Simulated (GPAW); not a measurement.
# RbCl (Pm-3m) in GPAW: further runs, part 2 of 2

GPAW 26.7.0. Earlier steps stand in the parts before.

## Step 4: Relaxation of cell and atoms, PBE+D4

run.py

```python
from ase import Atoms
from ase.calculators.mixing import SumCalculator
from ase.filters import FrechetCellFilter
from ase.io import write
from ase.optimize import BFGS
from dftd4.ase import DFTD4
from gpaw import GPAW, PW

atoms = Atoms(['Rb', 'Cl'],
              cell=[[3.93597051, 0.0, 0.0],
                    [0.0, 3.93597051, 0.0],
                    [0.0, 0.0, 3.93597051]],
              scaled_positions=[[0.0, 0.0, 0.0],
                                [0.5, 0.5, 0.5]],
              pbc=True)

calc = GPAW(mode=PW(600),
            xc='PBE',
            kpts={'size': (7, 7, 7), 'gamma': True},
            occupations={'name': 'fermi-dirac', 'width': 0.05},
            nbands=16,
            convergence={'density': 1e-05, 'forces': 0.0001},
            maxiter=150,
            txt='gpaw.txt')
atoms.calc = SumCalculator([calc, DFTD4(method='pbe')])
opt = BFGS(FrechetCellFilter(atoms), trajectory='relax.traj', logfile='-')
done = opt.run(fmax=0.02, steps=60)
calc.write('gs.gpw')
write('result.traj', atoms)
print('Converged:', done)
print('Cell:', atoms.cell.cellpar().round(4))
print('Volume:', round(atoms.get_volume(), 4))
print(atoms.get_scaled_positions().round(5))
```

Potentials or basis: GPAW PAW data sets (gpaw-data 1.2.1), pw.

Launch:

```
$ OMP_NUM_THREADS=1 python run.py
```

gpaw.txt:

```text
__  _  _
 | _ |_)|_||  |
 |__||  | ||/\| - 26.7.0

Input parameters:
  mode=PW(ecut=600.0),
  convergence={'density': 1e-05, 'forces': 0.0001},
  kpts=MonkhorstPack(size=(7, 7, 7), gamma=True),
  maxiter=150,
  nbands=16,
  occupations=Occupations(name='fermi-dirac', width=0.05),
  xc=XC(name='PBE')

Diagonalizing LCAO Hamiltonian
Converting LCAO to pw mode
   .---------.
  /|         |
 * |         |
 | |         |
 | |   Cl    |
 | .---------.
 |/         /
 Rb--------*

Atoms  # Å, Bohr magnetons
|   | symbol |        x |        y |        z |    initial magnetic moments |
|---|--------|----------|----------|----------|-----------------------------|
| 0 |     Rb | 0.000000 | 0.000000 | 0.000000 | ( 0.0000,  0.0000,  0.0000) |
| 1 |     Cl | 1.967985 | 1.967985 | 1.967985 | ( 0.0000,  0.0000,  0.0000) |

Unit cell  # Å
| periodic |        x |        y |        z |  lengths |    angles |
|----------|----------|----------|----------|----------|-----------|
|      yes | 3.935971 | 0.000000 | 0.000000 | 3.935971 | 90.000000 |
|      yes | 0.000000 | 3.935971 | 0.000000 | 3.935971 | 90.000000 |
|      yes | 0.000000 | 0.000000 | 3.935971 | 3.935971 | 90.000000 |

Number of symmetries: 48
Symmetry operations  # r_c * U_cc + t_c -> r_c
|    | kind |            matrix            |
|----|------|------------------------------|
|  0 |  E   |  1, 0, 0,  0, 1, 0,  0, 0, 1 |
|  1 |  σ   |  1, 0, 0,  0, 1, 0,  0, 0,-1 |
|  2 |  σ   |  1, 0, 0,  0, 0, 1,  0, 1, 0 |
|  3 |  C4  |  1, 0, 0,  0, 0, 1,  0,-1, 0 |
|  4 |  C4  |  1, 0, 0,  0, 0,-1,  0, 1, 0 |
|  5 |  σ   |  1, 0, 0,  0, 0,-1,  0,-1, 0 |
|  6 |  σ   |  1, 0, 0,  0,-1, 0,  0, 0, 1 |
|  7 |  C2  |  1, 0, 0,  0,-1, 0,  0, 0,-1 |
|  8 |  σ   |  0, 1, 0,  1, 0, 0,  0, 0, 1 |
|  9 |  C2  |  0, 1, 0,  1, 0, 0,  0, 0,-1 |
| 10 |  C3  |  0, 1, 0,  0, 0, 1,  1, 0, 0 |
| 11 |  S6  |  0, 1, 0,  0, 0, 1, -1, 0, 0 |
| 12 |  S6  |  0, 1, 0,  0, 0,-1,  1, 0, 0 |
| 13 |  C3  |  0, 1, 0,  0, 0,-1, -1, 0, 0 |
| 14 |  C4  |  0, 1, 0, -1, 0, 0,  0, 0, 1 |
| 15 |  S4  |  0, 1, 0, -1, 0, 0,  0, 0,-1 |
| 16 |  C3  |  0, 0, 1,  1, 0, 0,  0, 1, 0 |
| 17 |  S6  |  0, 0, 1,  1, 0, 0,  0,-1, 0 |
| 18 |  σ   |  0, 0, 1,  0, 1, 0,  1, 0, 0 |
| 19 |  C4  |  0, 0, 1,  0, 1, 0, -1, 0, 0 |
| 20 |  C2  |  0, 0, 1,  0,-1, 0,  1, 0, 0 |
| 21 |  S4  |  0, 0, 1,  0,-1, 0, -1, 0, 0 |
[... 211 lines left out ...]
Gap: 4.991 eV
Transition (v -> c):
  (s=0, k=16, n=7, [0.43, 0.43, 0.00]) -> (s=0, k=0, n=8, [0.00, 0.00, 0.00])
Direct/indirect transitions are different
Direct gap: 5.064 eV
Transition at: (s=0, k=0, n=7, [0.00, 0.00, 0.00])

Stress tensor  # eV/Ang^3
|         x |         y |         z |
|-----------|-----------|-----------|
| -0.005604 |  0.000000 |  0.000000 |
|  0.000000 | -0.005604 |  0.000000 |
|  0.000000 |  0.000000 | -0.005604 |

Forces  # eV/Ang
|        x |        y |        z |
|----------|----------|----------|
|  0.00000 | -0.00000 |  0.00000 |  # Rb   0
| -0.00000 | -0.00000 | -0.00000 |  # Cl   1

Interpolating wave functions to new cell

              Cl

       Rb

Atoms  # Å, Bohr magnetons
|   | symbol |         x |        y |        z |    initial magnetic moments |
|---|--------|-----------|----------|----------|-----------------------------|
| 0 |     Rb | -0.000000 | 0.000000 | 0.000000 | ( 0.0000,  0.0000,  0.0000) |
| 1 |     Cl |  1.968626 | 1.968626 | 1.968626 | ( 0.0000,  0.0000,  0.0000) |

Unit cell  # Å
| periodic |         x |         y |        z |  lengths |    angles |
|----------|-----------|-----------|----------|----------|-----------|
|      yes |  3.937252 | -0.000000 | 0.000000 | 3.937252 | 90.000000 |
|      yes | -0.000000 |  3.937252 | 0.000000 | 3.937252 | 90.000000 |
|      yes |  0.000000 |  0.000000 | 3.937252 | 3.937252 | 90.000000 |

Number of symmetries: 48
Symmetry operations  # r_c * U_cc + t_c -> r_c
|    | kind |            matrix            |
|----|------|------------------------------|
|  0 |  E   |  1, 0, 0,  0, 1, 0,  0, 0, 1 |
|  1 |  σ   |  1, 0, 0,  0, 1, 0,  0, 0,-1 |
|  2 |  σ   |  1, 0, 0,  0, 0, 1,  0, 1, 0 |
|  3 |  C4  |  1, 0, 0,  0, 0, 1,  0,-1, 0 |
|  4 |  C4  |  1, 0, 0,  0, 0,-1,  0, 1, 0 |
|  5 |  σ   |  1, 0, 0,  0, 0,-1,  0,-1, 0 |
|  6 |  σ   |  1, 0, 0,  0,-1, 0,  0, 0, 1 |
|  7 |  C2  |  1, 0, 0,  0,-1, 0,  0, 0,-1 |
|  8 |  σ   |  0, 1, 0,  1, 0, 0,  0, 0, 1 |
|  9 |  C2  |  0, 1, 0,  1, 0, 0,  0, 0,-1 |
| 10 |  C3  |  0, 1, 0,  0, 0, 1,  1, 0, 0 |
| 11 |  S6  |  0, 1, 0,  0, 0, 1, -1, 0, 0 |
| 12 |  S6  |  0, 1, 0,  0, 0,-1,  1, 0, 0 |
| 13 |  C3  |  0, 1, 0,  0, 0,-1, -1, 0, 0 |
| 14 |  C4  |  0, 1, 0, -1, 0, 0,  0, 0, 1 |
| 15 |  S4  |  0, 1, 0, -1, 0, 0,  0, 0,-1 |
| 16 |  C3  |  0, 0, 1,  1, 0, 0,  0, 1, 0 |
| 17 |  S6  |  0, 0, 1,  1, 0, 0,  0,-1, 0 |
| 18 |  σ   |  0, 0, 1,  0, 1, 0,  1, 0, 0 |
| 19 |  C4  |  0, 0, 1,  0, 1, 0, -1, 0, 0 |
| 20 |  C2  |  0, 0, 1,  0,-1, 0,  1, 0, 0 |
| 21 |  S4  |  0, 0, 1,  0,-1, 0, -1, 0, 0 |
[... 209 lines left out ...]
Gap: 4.986 eV
Transition (v -> c):
  (s=0, k=16, n=7, [0.43, 0.43, 0.00]) -> (s=0, k=0, n=8, [0.00, 0.00, 0.00])
Direct/indirect transitions are different
Direct gap: 5.059 eV
Transition at: (s=0, k=0, n=7, [0.00, 0.00, 0.00])

Stress tensor  # eV/Ang^3
|         x |         y |         z |
|-----------|-----------|-----------|
| -0.005476 | -0.000000 |  0.000000 |
| -0.000000 | -0.005476 |  0.000000 |
|  0.000000 |  0.000000 | -0.005476 |

Forces  # eV/Ang
|        x |       y |       z |
|----------|---------|---------|
|  0.00000 | 0.00000 | 0.00000 |  # Rb   0
| -0.00000 | 0.00000 | 0.00000 |  # Cl   1

Interpolating wave functions to new cell

              Cl

       Rb

Atoms  # Å, Bohr magnetons
|   | symbol |        x |        y |        z |    initial magnetic moments |
|---|--------|----------|----------|----------|-----------------------------|
| 0 |     Rb | 0.000000 | 0.000000 | 0.000000 | ( 0.0000,  0.0000,  0.0000) |
| 1 |     Cl | 1.976135 | 1.976135 | 1.976135 | ( 0.0000,  0.0000,  0.0000) |

Unit cell  # Å
| periodic |         x |        y |         z |  lengths |    angles |
|----------|-----------|----------|-----------|----------|-----------|
|      yes |  3.952271 | 0.000000 |  0.000000 | 3.952271 | 90.000000 |
|      yes |  0.000000 | 3.952271 | -0.000000 | 3.952271 | 90.000000 |
|      yes | -0.000000 | 0.000000 |  3.952271 | 3.952271 | 90.000000 |

Number of symmetries: 48
Symmetry operations  # r_c * U_cc + t_c -> r_c
|    | kind |            matrix            |
|----|------|------------------------------|
|  0 |  E   |  1, 0, 0,  0, 1, 0,  0, 0, 1 |
|  1 |  σ   |  1, 0, 0,  0, 1, 0,  0, 0,-1 |
|  2 |  σ   |  1, 0, 0,  0, 0, 1,  0, 1, 0 |
|  3 |  C4  |  1, 0, 0,  0, 0, 1,  0,-1, 0 |
|  4 |  C4  |  1, 0, 0,  0, 0,-1,  0, 1, 0 |
|  5 |  σ   |  1, 0, 0,  0, 0,-1,  0,-1, 0 |
|  6 |  σ   |  1, 0, 0,  0,-1, 0,  0, 0, 1 |
|  7 |  C2  |  1, 0, 0,  0,-1, 0,  0, 0,-1 |
|  8 |  σ   |  0, 1, 0,  1, 0, 0,  0, 0, 1 |
|  9 |  C2  |  0, 1, 0,  1, 0, 0,  0, 0,-1 |
| 10 |  C3  |  0, 1, 0,  0, 0, 1,  1, 0, 0 |
| 11 |  S6  |  0, 1, 0,  0, 0, 1, -1, 0, 0 |
| 12 |  S6  |  0, 1, 0,  0, 0,-1,  1, 0, 0 |
| 13 |  C3  |  0, 1, 0,  0, 0,-1, -1, 0, 0 |
| 14 |  C4  |  0, 1, 0, -1, 0, 0,  0, 0, 1 |
| 15 |  S4  |  0, 1, 0, -1, 0, 0,  0, 0,-1 |
| 16 |  C3  |  0, 0, 1,  1, 0, 0,  0, 1, 0 |
| 17 |  S6  |  0, 0, 1,  1, 0, 0,  0,-1, 0 |
| 18 |  σ   |  0, 0, 1,  0, 1, 0,  1, 0, 0 |
| 19 |  C4  |  0, 0, 1,  0, 1, 0, -1, 0, 0 |
| 20 |  C2  |  0, 0, 1,  0,-1, 0,  1, 0, 0 |
| 21 |  S4  |  0, 0, 1,  0,-1, 0, -1, 0, 0 |
[... 210 lines left out ...]
Gap: 4.935 eV
Transition (v -> c):
  (s=0, k=16, n=7, [0.43, 0.43, 0.00]) -> (s=0, k=0, n=8, [0.00, 0.00, 0.00])
Direct/indirect transitions are different
Direct gap: 5.009 eV
Transition at: (s=0, k=0, n=7, [0.00, 0.00, 0.00])

Stress tensor  # eV/Ang^3
|         x |         y |         z |
|-----------|-----------|-----------|
| -0.004018 |  0.000000 | -0.000000 |
|  0.000000 | -0.004018 |  0.000000 |
| -0.000000 |  0.000000 | -0.004018 |

Forces  # eV/Ang
|        x |       y |       z |
|----------|---------|---------|
|  0.00000 | 0.00000 | 0.00000 |  # Rb   0
| -0.00000 | 0.00000 | 0.00000 |  # Cl   1

# Writing to gs.gpw (mode='')
```

What came out:

```
Free energy                            : -6.7558 eV
Relaxed volume                         : 30.87 Å³/atom
Relaxed cell                           : a = 3.952 Å, b = 3.952 Å, c = 3.952 Å, α = 90.00°, β = 90.00°, γ = 90.00°
Space group after relaxing (to 0.05 Å) : Pm-3m (No. 221)
Energy gained by relaxing              : 0.5 meV/atom
Ionic steps                            : 3
Pressure after relaxing                : 0.0 GPa
Band gap on the k mesh                 : 4.93 eV, indirect (least direct gap 5.01 eV)
Dispersion energy per atom             : -0.127 eV
```

The path:
| step | energy change (eV) | largest force (eV/Å) | pressure (GPa) | volume (Å³) |
| --- | --- | --- | --- | --- |
| 1 | 0.0000 | 0.0000 | 0.24 | 60.98 |
| 2 | -0.0001 | 0.0000 | 0.22 | 61.04 |
| 3 | -0.0010 | 0.0000 | 0.00 | 61.74 |

Final structure:
```
CELL_PARAMETERS angstrom
3.95227 0.00000 0.00000
0.00000 3.95227 0.00000
0.00000 0.00000 3.95227
ATOMIC_POSITIONS crystal
Rb 0.00000 0.00000 0.00000
Cl 0.50000 0.50000 0.50000
```

Caveat: the real-space grid changes only in steps as the cell moves; an odd mesh through Γ misses points on the zone boundary, where band edges often lie.

## Step 5: Overview

| level | gap on the mesh (eV) | pressure (GPa) | relaxed volume (Å³/atom) |
| --- | --- | --- | --- |
| PBE | 4.79 | 0.0 | 31.88 |
| PBE+D3(BJ) | 5.04 | 0.0 | 30.17 |
| PBE+D4 | 4.93 | 0.0 | 30.87 |

Alike in all rows: task relaxation of cell and atoms; potentials or basis GPAW PAW data sets (gpaw-data 1.2.1), pw; no spin polarisation; cell relaxed; k mesh 7 × 7 × 7; cutoff (eV) 600; smearing fermi-dirac 0.05 eV.

Caveats: the real-space grid changes only in steps as the cell moves; an odd mesh through Γ misses points on the zone boundary, where band edges often lie.

Absolute energies hang on the potentials; compare differences alone.
